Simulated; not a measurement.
Calculated gradients around a point defect for ScF3 with Sn replacing Sc

Defect: Sn replacing Sc, cell charge +1, 32 atoms; a supercell of ScF3 (space group R-3c) built from a COD entry (perhaps calculated rather than measured), with the ions relaxed around the defect (PBE).

```cif
data_Sc7SnF24
_symmetry_space_group_name_H-M 'R-3:H'
_symmetry_Int_Tables_number 148
_cell_length_a 10.4889
_cell_length_b 10.4889
_cell_length_c 14.1092
_cell_angle_alpha 90.000
_cell_angle_beta 90.000
_cell_angle_gamma 120.000
loop_
_atom_site_label
_atom_site_type_symbol
_atom_site_symmetry_multiplicity
_atom_site_Wyckoff_symbol
_atom_site_fract_x
_atom_site_fract_y
_atom_site_fract_z
Sn Sn 3 b 0.0000 0.0000 0.5000
Sc2 Sc 9 d 0.8333 0.1667 0.1667
Sc5 Sc 3 a 0.0000 0.0000 0.0000
Sc6 Sc 9 e 0.1667 0.8333 0.3333
F9 F 18 f 0.8387 0.9855 0.4184
F10 F 18 f 0.9998 0.8098 0.7479
F11 F 18 f 0.8343 0.4772 0.4168
F12 F 18 f 0.3292 0.9750 0.4177
```

One atom of each set is listed; the run and its k-mesh use a cell of 32 atoms with edges of 7.67, 7.67, 7.67 Å.

All values are calculated (DFT, PBE, plane waves and PAW, scalar-relativistic, 420 eV cutoff, Γ-centred 3×3×3 k-points, Fermi–Dirac smearing 0.01 eV, cell charge +1), not measured.

C_Q = eQV_zz/h, which is 24.18 MHz for Q = 1 b and V_zz = 10²¹ V/m²; η = (V_xx − V_yy)/V_zz.

Moments used: Q(45Sc) = -220.0 mb. A dash for C_Q marks nuclei without such a moment.

The last gradient column comes from a run on the pure host: its own cell of 8 atoms at the same lattice, PBE, 8×8×8 k-points, ions relaxed with PBE. Small differences can come from the two k-meshes. Its pressure is 3 GPa.

Problem. List the sites by distance from the defect with their parameters.

Solution. The run is not spin-polarised.

```json
{"site": "Sn", "atoms alike": "1", "distance (Å)": "0.00", "V_zz (10²¹ V/m²)": "-0.93", "η": "0.00", "C_Q (MHz)": "–", "V_zz (η) in the pure host": "Sc -0.38 (0.00)"}
{"site": "F9", "atoms alike": "6", "distance (Å)": "1.99", "V_zz (10²¹ V/m²)": "13.16", "η": "0.18", "C_Q (MHz)": "–", "V_zz (η) in the pure host": "5.37 (0.21)"}
{"site": "F12", "atoms alike": "6", "distance (Å)": "3.77", "V_zz (10²¹ V/m²)": "5.34", "η": "0.28", "C_Q (MHz)": "–", "V_zz (η) in the pure host": "5.37 (0.21)"}
{"site": "Sc6", "atoms alike": "3", "distance (Å)": "3.83", "V_zz (10²¹ V/m²)": "4.62", "η": "0.09", "C_Q (MHz)": "-24.6", "V_zz (η) in the pure host": "-0.38 (0.00)"}
{"site": "F10", "atoms alike": "6", "distance (Å)": "4.03", "V_zz (10²¹ V/m²)": "5.36", "η": "0.32", "C_Q (MHz)": "–", "V_zz (η) in the pure host": "5.37 (0.21)"}
{"site": "F11", "atoms alike": "6", "distance (Å)": "4.99", "V_zz (10²¹ V/m²)": "5.28", "η": "0.22", "C_Q (MHz)": "–", "V_zz (η) in the pure host": "5.37 (0.21)"}
{"site": "Sc2", "atoms alike": "3", "distance (Å)": "5.24", "V_zz (10²¹ V/m²)": "-1.44", "η": "0.29", "C_Q (MHz)": "7.68", "V_zz (η) in the pure host": "-0.38 (0.00)"}
{"site": "Sc5", "atoms alike": "1", "distance (Å)": "6.50", "V_zz (10²¹ V/m²)": "-0.36", "η": "0.00", "C_Q (MHz)": "1.90", "V_zz (η) in the pure host": "-0.38 (0.00)"}
```

Against the pure host, among the host's own atoms, the gradient tensor moves most on F9 at 1.99 Å, by 8.43 along its most changed direction (V_zz from 5.37 to 13.16); on Sc5, the farthest listed (6.50 Å), it moves by 0.03. On Sc6 and Sc2 the largest value lies along another axis than in the host, so the two V_zz can't be compared directly.

The impurity has 6 F at 1.99 Å. Its isomer shift, from the density at the nucleus and a line fitted to measured compounds (rms miss 0.12 mm/s), is -0.45 mm/s against SnO₂, with ΔE_Q = 0.08 mm/s.

The defect repeats with the cell of 32 atoms, so it feels its images. Sc6, Sc2 and Sc5 lie about as near to a second image as to the first, so V_zz and η there (zeros too) aren't those beside a lone defect. The relaxation keeps the site symmetry -3 of the start, so the impurity can't leave its site; a start off the site could end lower. A uniform background compensates the cell's charge. Without spin–orbit coupling (the program notes it for Sn) the gradients can shift by some per cent, and by up to a factor of two, as the program warns.

Time and hardware: of two timed runs behind this (inputs of 8 to 32 atoms), the shorter needed 59 s of wall time and the longer 5.8 min, on one thread of AMD EPYC (Zen 3) or Arm Neoverse V1. Launch command: `dft run input.yaml --threads 1 --pin off --max-ram 3072MiB --backend cpu --events-out ev --progress --plain --runs-dir out`. The machines were shared with other jobs. The program was a development build.
